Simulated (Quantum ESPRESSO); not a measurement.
# CaF2 (Fluorite) (Fm-3m) in Quantum ESPRESSO: reference runs

How does CaF2 (Fluorite) come out in PBE? The cell is run as given and disturbed, and energy against volume gives the equilibrium volume and stiffness.

Everything below comes from runs of Quantum ESPRESSO 7.5. Logs are shortened: lines on timing, memory, paths and dates and some standing lists are left out, and cuts for length are marked.

### 1 The structure

The structure is cubic, space group Fm-3m (No. 225). The conventional cell has a = 5.462 Å, b = 5.462 Å, c = 5.462 Å, α = 90.00°, β = 90.00°, γ = 90.00°. Ca (site symmetry m-3m) is surrounded by 8 F at 2.37 Å. Around F (site symmetry -43m) lie 4 Ca at 2.37 Å.

### 2 Single point, PBE

pw.in

```
&CONTROL
  calculation = 'scf'
  prefix = 'pwscf'
  outdir = './tmp'
  pseudo_dir = './pseudo'
  tprnfor = .true.
  tstress = .true.
  disk_io = 'nowf'
/
&SYSTEM
  ibrav = 0
  nat = 3
  ntyp = 2
  ecutwfc = 55
  ecutrho = 440
  nbnd = 19
  occupations = 'smearing'
  smearing = 'fd'
  degauss = 0.00367493
/
&ELECTRONS
  conv_thr = 6d-10
  electron_maxstep = 120
  mixing_beta = 0.5
/
ATOMIC_SPECIES
Ca    40.0780 Ca_pbe_v1.uspp.F.UPF
F     18.9984 f_pbe_v1.4.uspp.F.UPF
CELL_PARAMETERS angstrom
   0.0000000000    2.7310000000    2.7310000000
   2.7310000000    0.0000000000    2.7310000000
   2.7310000000    2.7310000000    0.0000000000
ATOMIC_POSITIONS crystal
Ca     0.0000000000    0.0000000000    0.0000000000
F      0.7500000000    0.7500000000    0.7500000000
F      0.2500000000    0.2500000000    0.2500000000
K_POINTS automatic
8 8 8 0 0 0
```

Potentials or basis: SSSP 1.3 efficiency PBE.

Command:

```sh
> OMP_NUM_THREADS=1 pw.x -in pw.in > pw.out
```

pw.out:

```text
This program is part of the open-source Quantum ESPRESSO suite
     for quantum simulation of materials; please cite
[... 9 lines left out ...]
     --------------------
     sticks:   dense  smooth     PW     G-vecs:    dense   smooth      PW
     Sum        1627     805    253                42951    15089    2637

     Using Slab Decomposition

     bravais-lattice index     =            0
     lattice parameter (alat)  =       7.2985  a.u.
     unit-cell volume          =     274.9107 (a.u.)^3
     number of atoms/cell      =            3
     number of atomic types    =            2
     number of electrons       =        24.00
     number of Kohn-Sham states=           19
     kinetic-energy cutoff     =      55.0000  Ry
     charge density cutoff     =     440.0000  Ry
     scf convergence threshold =      6.0E-10
     mixing beta               =       0.5000
     number of iterations used =            8  plain     mixing
     Exchange-correlation=  SLA  PW   PBX  PBC
                           (   1   4   3   4   0   0   0)

     celldm(1)=   7.298533  celldm(2)=   0.000000  celldm(3)=   0.000000
     celldm(4)=   0.000000  celldm(5)=   0.000000  celldm(6)=   0.000000

     crystal axes: (cart. coord. in units of alat)
               a(1) = (   0.000000   0.707107   0.707107 )
               a(2) = (   0.707107   0.000000   0.707107 )
               a(3) = (   0.707107   0.707107   0.000000 )

     reciprocal axes: (cart. coord. in units 2 pi/alat)
               b(1) = ( -0.707107  0.707107  0.707107 )
               b(2) = (  0.707107 -0.707107  0.707107 )
               b(3) = (  0.707107  0.707107 -0.707107 )

     PseudoPot. # 1 for Ca read from file:
     Ca_pbe_v1.uspp.F.UPF
     Pseudo is Ultrasoft + core correction, Zval = 10.0
     Generated by new atomic code, or converted to UPF format
     Using radial grid of  845 points,  6 beta functions with:
                l(1) =   0
                l(2) =   0
                l(3) =   1
                l(4) =   1
                l(5) =   2
                l(6) =   2
     Q(r) pseudized with  8 coefficients,  rinner =    1.500   1.500   1.500
                                                       1.500   1.500

     PseudoPot. # 2 for F  read from file:
     f_pbe_v1.4.uspp.F.UPF
     Pseudo is Ultrasoft, Zval =  7.0
     Generated by new atomic code, or converted to UPF format
     Using radial grid of  799 points,  4 beta functions with:
                l(1) =   0
                l(2) =   0
                l(3) =   1
                l(4) =   1
     Q(r) pseudized with  8 coefficients,  rinner =    0.950   0.950   0.950

     atomic species   valence    mass     pseudopotential
     Ca               10.00    40.07800     Ca( 1.00)
     F                 7.00    18.99840     F ( 1.00)

     48 Sym. Ops., with inversion, found

   Cartesian axes

     site n.     atom                  positions (alat units)
         1        Ca     tau(   1) = (   0.0000000   0.0000000   0.0000000  )
         2        F      tau(   2) = (   1.0606602   1.0606602   1.0606602  )
         3        F      tau(   3) = (   0.3535534   0.3535534   0.3535534  )

     number of k points=    29  Fermi-Dirac smearing, width (Ry)=  0.0037
                       cart. coord. in units 2pi/alat
        k(    1) = (   0.0000000   0.0000000   0.0000000), wk =   0.0039062
        k(    2) = (   0.0883883   0.0883883  -0.0883883), wk =   0.0312500
        k(    3) = (   0.1767767   0.1767767  -0.1767767), wk =   0.0312500
        k(    4) = (   0.2651650   0.2651650  -0.2651650), wk =   0.0312500
        k(    5) = (  -0.3535534  -0.3535534   0.3535534), wk =   0.0156250
        k(    6) = (   0.1767767   0.0000000   0.0000000), wk =   0.0234375
[... 21 lines left out ...]
        k(   28) = (  -0.7071068   0.1767767  -0.0000000), wk =   0.0468750
        k(   29) = (  -0.7071068   0.3535534   0.0000000), wk =   0.0234375

     Dense  grid:    42951 G-vectors     FFT dimensions: (  50,  50,  50)

[... 54 lines left out ...]

   -32.6535 -16.7394 -15.9438 -13.6614 -13.6614 -13.2678   1.4490   1.4490
     1.7574   2.2287   3.1166   3.1166  11.9829  12.8496  12.9618  13.8617
    14.3889  14.3889  19.7730

          k = 0.4419 0.0884-0.0884 (  1904 PWs)   bands (ev):

   -32.6441 -16.7741 -16.0629 -13.6781 -13.6312 -13.1632   1.3625   1.5696
     1.5772   2.6366   3.0248   3.0289  11.9118  13.0908  13.4535  13.6370
    14.3180  14.6267  19.0291
[... 7 lines left out ...]
          k =-0.0884-0.4419 0.4419 (  1886 PWs)   bands (ev):

   -32.6363 -16.5838 -16.4360 -13.6710 -13.4150 -13.2303   1.2209   1.6759
     2.0009   2.4737   2.7355   3.1197  12.0127  12.9420  13.2332  13.6408
    14.2744  16.1344  17.8738

          k = 0.0000-0.3536 0.3536 (  1883 PWs)   bands (ev):

   -32.6425 -16.6474 -16.2710 -13.6513 -13.4403 -13.3051   1.3090   1.8474
     2.0918   2.2880   2.4340   3.1583  12.1390  12.7661  13.2877  13.6781
    14.3333  15.2269  18.4106

          k = 0.5303-0.0000 0.0000 (  1896 PWs)   bands (ev):

   -32.6379 -16.8495 -16.0491 -13.6978 -13.6978 -13.0369   0.9703   1.6288
     1.6288   3.0105   3.0564   3.0564  11.6719  13.2049  13.2990  14.2739
    14.2739  14.7780  19.9610

          k =-0.0884-0.6187 0.6187 (  1888 PWs)   bands (ev):

   -32.6331 -16.8355 -16.1564 -13.7039 -13.6418 -13.0092   0.8176   1.6750
     1.7324   2.9511   2.9988   3.2543  11.6157  13.0154  13.3359  14.0054
    14.2421  16.2591  18.8996

          k = 0.0000-0.5303 0.5303 (  1890 PWs)   bands (ev):

   -32.6324 -16.7069 -16.3475 -13.6928 -13.4917 -13.1097   0.9356   1.6416
     1.8671   2.7300   2.9304   3.2737  11.7495  13.0784  13.1799  13.7043
    14.2392  17.4417  18.0174

          k =-0.7071 0.0000 0.0000 (  1868 PWs)   bands (ev):

   -32.6315 -16.8917 -16.0918 -13.7128 -13.7128 -12.9428   0.6701   1.7223
     1.7223   3.0094   3.0094   3.3703  11.4942  12.8870  13.4502  14.2329
    14.2329  16.6672  18.2055

          k = 0.3536 0.1768 0.0000 (  1903 PWs)   bands (ev):

   -32.6503 -16.7135 -16.0473 -13.6519 -13.5889 -13.2847   1.3972   1.6555
     1.8363   2.2557   2.8145   3.1333  12.0910  12.8120  13.0487  13.8136
    14.3855  14.5861  18.8256

          k =-0.2652-0.4419 0.6187 (  1895 PWs)   bands (ev):

   -32.6408 -16.6825 -16.2497 -13.6684 -13.4988 -13.2214   1.4053   1.5582
     1.9339   2.5488   2.6467   3.0701  12.0831  12.9009  13.3051  13.6616
    14.3125  15.2620  18.1436
[... 13 lines left out ...]
          k =-0.0884-0.4419 0.6187 (  1890 PWs)   bands (ev):

   -32.6331 -16.6680 -16.3856 -13.7016 -13.4286 -13.1625   1.0649   1.4321
     2.0493   2.5731   3.0426   3.1892  11.8234  13.1145  13.1844  13.5598
    14.2558  16.8992  18.2818

          k = 0.0000-0.3536 0.5303 (  1887 PWs)   bands (ev):

   -32.6347 -16.5755 -16.4680 -13.6892 -13.3187 -13.2898   1.2242   1.3937
     2.2771   2.2841   2.9352   3.1749  11.9220  12.9968  13.3307  13.4461
    14.2691  16.4875  18.5593

          k =-0.7071 0.1768-0.0000 (  1888 PWs)   bands (ev):

   -32.6315 -16.7969 -16.2407 -13.7140 -13.5675 -13.0325   0.8142   1.5624
     1.8936   2.8014   3.0445   3.3319  11.6380  12.9856  13.3030  13.8341
    14.2430  17.4710  18.0151

          k =-0.7071 0.3536 0.0000 (  1888 PWs)   bands (ev):

   -32.6314 -16.5438 -16.5438 -13.7152 -13.2742 -13.2742   1.1189   1.2419
     2.3293   2.3293   3.0930   3.2801  11.8172  13.1163  13.3013  13.3013
    14.2530  17.8019  19.0199

     the Fermi energy is     7.3169 ev

!    total energy              =    -172.70942740 Ry
     estimated scf accuracy    <          2.1E-10 Ry
     smearing contrib. (-TS)   =       0.00000000 Ry
     internal energy E=F+TS    =    -172.70942740 Ry

     The total energy is F=E-TS. E is the sum of the following terms:
     one-electron contribution =     -68.27708513 Ry
     hartree contribution      =      46.48636951 Ry
     xc contribution           =     -30.86673442 Ry
     ewald contribution        =    -120.05197736 Ry

     convergence has been achieved in   8 iterations

     Forces acting on atoms (cartesian axes, Ry/au):

     atom    1 type  1   force =    -0.00000000    0.00000000   -0.00000000
     atom    2 type  2   force =     0.00000000   -0.00000000    0.00000000
     atom    3 type  2   force =     0.00000000    0.00000000   -0.00000000

     Total force =     0.000000     Total SCF correction =     0.000000

     Computing stress (Cartesian axis) and pressure

          total   stress  (Ry/bohr**3)                   (kbar)     P=       21.27
   0.00014459   0.00000000   0.00000000           21.27        0.00        0.00
   0.00000000   0.00014459   0.00000000            0.00       21.27        0.00
   0.00000000   0.00000000   0.00014459            0.00        0.00       21.27

=------------------------------------------------------------------------------=
   JOB DONE.
=------------------------------------------------------------------------------=
```

Wall time 16 s (1 thread of Arm Neoverse V2, shared host); peak memory 0.21 GiB.

Results:

| Item | Value |
| --- | --- |
| Free energy | -2349.8315 eV |
| Pressure | 2.1 GPa |
| Band gap on the k mesh | 7.29 eV, indirect (least direct gap 7.55 eV) |

Levels at points of the mesh, in eV from the valence-band top:
| k point | band 8 | band 9 | band 10 | band 11 | band 12 | band 13 | band 14 | band 15 | band 16 | band 17 |
| --- | --- | --- | --- | --- | --- | --- | --- | --- | --- | --- |
| (0.00, 0.00, 0.00) | -2.10 | -2.10 | -0.26 | -0.26 | -0.26 | 7.29 | 9.17 | 9.17 | 11.22 | 11.22 |
| (0.00, 0.00, -0.50) | -1.51 | -1.29 | -1.24 | -0.84 | -0.84 | 9.38 | 9.38 | 9.75 | 10.74 | 10.95 |
| (0.00, -0.50, -0.50) | -1.65 | -1.65 | -0.36 | -0.36 | 0.00 | 8.12 | 9.52 | 10.08 | 10.86 | 10.86 |

A k mesh can miss the band edges.

### 3 Single point, PBE (atoms moved at random, drawn with an rms of 0.05 Å)

Edit pw.in of step 2 so:

```diff
@@ -33,5 +33,5 @@
 ATOMIC_POSITIONS crystal
-Ca     0.0000000000    0.0000000000    0.0000000000
-F      0.7500000000    0.7500000000    0.7500000000
-F      0.2500000000    0.2500000000    0.2500000000
+Ca     0.0183600000   -0.0073850000   -0.0106090000
+F      0.7429940000    0.7543250000    0.7580690000
+F      0.2524690000    0.2397480000    0.2418440000
 K_POINTS automatic
```

Potentials or basis: SSSP 1.3 efficiency PBE.

Command:

```sh
> OMP_NUM_THREADS=1 pw.x -in pw.in > pw.out
```

Run time: 2 min. Hardware: 1 thread of Arm Neoverse V2, shared host; peak memory 0.33 GiB.

It converged, with:

```yaml
Free_energy: -2349.8077 eV
Pressure: 2.4 GPa
Largest_force: 0.403 eV/Å
Band_gap_on_the_k_mesh: 7.26 eV, indirect (least direct gap 7.52 eV)
```

Forces in eV/Å, atoms in the order of the input:
```
Ca   0.168 -0.153 -0.211
F   -0.398  0.026  0.064
F    0.230  0.127  0.148
```

Stress tensor (GPa, compression positive):
```
2.56 0.05 0.04
0.05 2.40 0.94
0.04 0.94 2.37
```

Levels at points of the mesh, in eV from the valence-band top:
| k point | band 8 | band 9 | band 10 | band 11 | band 12 | band 13 | band 14 | band 15 | band 16 | band 17 |
| --- | --- | --- | --- | --- | --- | --- | --- | --- | --- | --- |
| (0.00, 0.00, 0.00) | -2.12 | -2.07 | -0.29 | -0.26 | -0.26 | 7.26 | 9.17 | 9.17 | 11.10 | 11.22 |
| (0.00, 0.00, -0.50) | -1.55 | -1.28 | -1.24 | -0.86 | -0.73 | 9.32 | 9.44 | 9.78 | 10.75 | 10.99 |
| (0.00, -0.50, -0.50) | -1.68 | -1.64 | -0.44 | -0.32 | 0.00 | 8.10 | 9.53 | 10.07 | 10.74 | 10.98 |
| (0.50, 0.50, 0.50) | -1.43 | -1.32 | -1.20 | -0.96 | -0.87 | 9.32 | 9.43 | 9.64 | 10.71 | 10.79 |
| (-0.50, 0.00, 0.00) | -1.47 | -1.28 | -1.24 | -0.93 | -0.80 | 9.30 | 9.45 | 9.63 | 10.77 | 10.84 |
| (0.00, -0.50, 0.00) | -1.54 | -1.27 | -1.25 | -0.87 | -0.73 | 9.31 | 9.44 | 9.79 | 10.73 | 10.98 |
| (-0.50, 0.00, -0.50) | -1.67 | -1.65 | -0.39 | -0.37 | -0.01 | 8.12 | 9.51 | 10.07 | 10.83 | 10.87 |
| (-0.50, -0.50, 0.00) | -1.67 | -1.65 | -0.39 | -0.36 | -0.01 | 8.13 | 9.51 | 10.07 | 10.84 | 10.87 |

A k mesh can miss the band edges.

### 4 Single point, PBE, 12.76 Å³/atom

pw.in

```
&CONTROL
  calculation = 'scf'
  prefix = 'pwscf'
  outdir = './tmp'
  pseudo_dir = './pseudo'
  tprnfor = .true.
  tstress = .true.
  disk_io = 'nowf'
/
&SYSTEM
  ibrav = 0
  nat = 3
  ntyp = 2
  ecutwfc = 55
  ecutrho = 440
  nbnd = 19
  occupations = 'smearing'
  smearing = 'fd'
  degauss = 0.00367493
/
&ELECTRONS
  conv_thr = 6d-10
  electron_maxstep = 120
  mixing_beta = 0.5
/
ATOMIC_SPECIES
Ca    40.0780 Ca_pbe_v1.uspp.F.UPF
F     18.9984 f_pbe_v1.4.uspp.F.UPF
CELL_PARAMETERS angstrom
   0.0000000000    2.6752496629    2.6752496629
   2.6752496629    0.0000000000    2.6752496629
   2.6752496629    2.6752496629    0.0000000000
ATOMIC_POSITIONS crystal
Ca     0.0000000000    0.0000000000    0.0000000000
F      0.7500000000    0.7500000000    0.7500000000
F      0.2500000000    0.2500000000    0.2500000000
K_POINTS automatic
8 8 8 0 0 0
```

Command:

```sh
> OMP_NUM_THREADS=1 pw.x -in pw.in > pw.out
```

Run time: 15 s. Hardware: 1 thread of Arm Neoverse V2, shared host; peak memory 0.19 GiB.

It converged, with:

- Free energy: -2349.7541 eV
- Pressure: 8.3 GPa
- Band gap on the k mesh: 7.67 eV, indirect (least direct gap 7.93 eV)

### 5 Single point, PBE, 13.04 Å³/atom

Edit pw.in of step 4 so:

```diff
@@ -29,5 +29,5 @@
 CELL_PARAMETERS angstrom
-   0.0000000000    2.6752496629    2.6752496629
-   2.6752496629    0.0000000000    2.6752496629
-   2.6752496629    2.6752496629    0.0000000000
+   0.0000000000    2.6940900700    2.6940900700
+   2.6940900700    0.0000000000    2.6940900700
+   2.6940900700    2.6940900700    0.0000000000
 ATOMIC_POSITIONS crystal
```

Command:

```sh
> OMP_NUM_THREADS=1 pw.x -in pw.in > pw.out
```

It took 16 s on 1 thread of Arm Neoverse V2, shared host; peak memory 0.2 GiB.

The run converged. Its results:

- Free energy: -2349.7905 eV
- Pressure: 6.0 GPa
- Band gap on the k mesh: 7.54 eV, indirect (least direct gap 7.80 eV)

### 6 Single point, PBE, 13.31 Å³/atom

Edit pw.in of step 5 so:

```diff
@@ -29,5 +29,5 @@
 CELL_PARAMETERS angstrom
-   0.0000000000    2.6940900700    2.6940900700
-   2.6940900700    0.0000000000    2.6940900700
-   2.6940900700    2.6940900700    0.0000000000
+   0.0000000000    2.7126705887    2.7126705887
+   2.7126705887    0.0000000000    2.7126705887
+   2.7126705887    2.7126705887    0.0000000000
 ATOMIC_POSITIONS crystal
```

Potentials or basis: SSSP 1.3 efficiency PBE.

Command:

```sh
> OMP_NUM_THREADS=1 pw.x -in pw.in > pw.out
```

It took 16 s on 1 thread of Arm Neoverse V2, shared host; peak memory 0.2 GiB.

Results (log left out):

```yaml
Free_energy: -2349.8160 eV
Pressure: 4.0 GPa
Band_gap_on_the_k_mesh: 7.41 eV, indirect (least direct gap 7.67 eV)
```

### 7 Single point, PBE, 13.58 Å³/atom

Edit pw.in of step 6 so:

```diff
@@ -29,5 +29,5 @@
 CELL_PARAMETERS angstrom
-   0.0000000000    2.7126705887    2.7126705887
-   2.7126705887    0.0000000000    2.7126705887
-   2.7126705887    2.7126705887    0.0000000000
+   0.0000000000    2.7310000000    2.7310000000
+   2.7310000000    0.0000000000    2.7310000000
+   2.7310000000    2.7310000000    0.0000000000
 ATOMIC_POSITIONS crystal
```

Command:

```sh
> OMP_NUM_THREADS=1 pw.x -in pw.in > pw.out
```

It took 16 s on 1 thread of Arm Neoverse V2, shared host; peak memory 0.21 GiB.

The run converged. Its results:

- Free energy: -2349.8315 eV
- Pressure: 2.1 GPa
- Band gap on the k mesh: 7.29 eV, indirect (least direct gap 7.55 eV)

### 8 Single point, PBE, 13.85 Å³/atom

Edit pw.in of step 7 so:

```diff
@@ -29,5 +29,5 @@
 CELL_PARAMETERS angstrom
-   0.0000000000    2.7310000000    2.7310000000
-   2.7310000000    0.0000000000    2.7310000000
-   2.7310000000    2.7310000000    0.0000000000
+   0.0000000000    2.7490866198    2.7490866198
+   2.7490866198    0.0000000000    2.7490866198
+   2.7490866198    2.7490866198    0.0000000000
 ATOMIC_POSITIONS crystal
```

Command:

```sh
> OMP_NUM_THREADS=1 pw.x -in pw.in > pw.out
```

It took 17 s on 1 thread of Arm Neoverse V2, shared host; peak memory 0.21 GiB.

The run converged. Its results:

* Free energy: -2349.8381 eV
* Pressure: 0.5 GPa
* Band gap on the k mesh: 7.17 eV, indirect (least direct gap 7.43 eV)

### 9 Single point, PBE, 14.12 Å³/atom

Edit pw.in of step 8 so:

```diff
@@ -29,5 +29,5 @@
 CELL_PARAMETERS angstrom
-   0.0000000000    2.7490866198    2.7490866198
-   2.7490866198    0.0000000000    2.7490866198
-   2.7490866198    2.7490866198    0.0000000000
+   0.0000000000    2.7669383318    2.7669383318
+   2.7669383318    0.0000000000    2.7669383318
+   2.7669383318    2.7669383318    0.0000000000
 ATOMIC_POSITIONS crystal
```

Potentials or basis: SSSP 1.3 efficiency PBE.

Command:

```sh
> OMP_NUM_THREADS=1 pw.x -in pw.in > pw.out
```

It took 18 s on 1 thread of Arm Neoverse V2, shared host; peak memory 0.21 GiB.

The run converged. Its results:

* Free energy: -2349.8368 eV
* Pressure: -1.0 GPa
* Band gap on the k mesh: 7.06 eV, indirect (least direct gap 7.31 eV)

### 10 Single point, PBE, 14.39 Å³/atom

Edit pw.in of step 9 so:

```diff
@@ -29,5 +29,5 @@
 CELL_PARAMETERS angstrom
-   0.0000000000    2.7669383318    2.7669383318
-   2.7669383318    0.0000000000    2.7669383318
-   2.7669383318    2.7669383318    0.0000000000
+   0.0000000000    2.7845626180    2.7845626180
+   2.7845626180    0.0000000000    2.7845626180
+   2.7845626180    2.7845626180    0.0000000000
 ATOMIC_POSITIONS crystal
```

Command:

```sh
> OMP_NUM_THREADS=1 pw.x -in pw.in > pw.out
```

It took 17 s on 1 thread of Arm Neoverse V2, shared host; peak memory 0.22 GiB.

The run converged. Its results:

- Free energy: -2349.8283 eV
- Pressure: -2.3 GPa
- Band gap on the k mesh: 6.95 eV, indirect (least direct gap 7.20 eV)

### 11 Equation of state, PBE

Potentials or basis: SSSP 1.3 efficiency PBE.

No new run: the results of the series are fitted here.

Results:

| Quantity | Value |
| --- | --- |
| Equilibrium volume | 13.94 Å³/atom |
| Bulk modulus | 78 GPa |
| Pressure derivative of the bulk modulus | 4.5 |

Energy against volume, from the lowest point:
| volume (Å³/atom) | energy (meV/atom) |
| --- | --- |
| 12.764 | 28.00 |
| 13.036 | 15.86 |
| 13.308 | 7.39 |
| 13.579 | 2.22 |
| 13.851 | 0.00 |
| 14.122 | 0.44 |
| 14.394 | 3.27 |

### 12 Overview

| task | cell | gap on the mesh (eV) | pressure (GPa) |
| --- | --- | --- | --- |
| single point | as given | 7.29 | 2.1 |
| single point | atoms moved at random, drawn with an rms of 0.05 Å | 7.26 | 2.4 |
| equation of state | as given | - | - |

Alike in all rows: level PBE; potentials or basis SSSP 1.3 efficiency PBE; no spin polarisation; k mesh 8 × 8 × 8; cutoff (eV) 748; smearing fermi-dirac 0.05 eV.

Absolute energies hang on the potentials; compare differences alone.
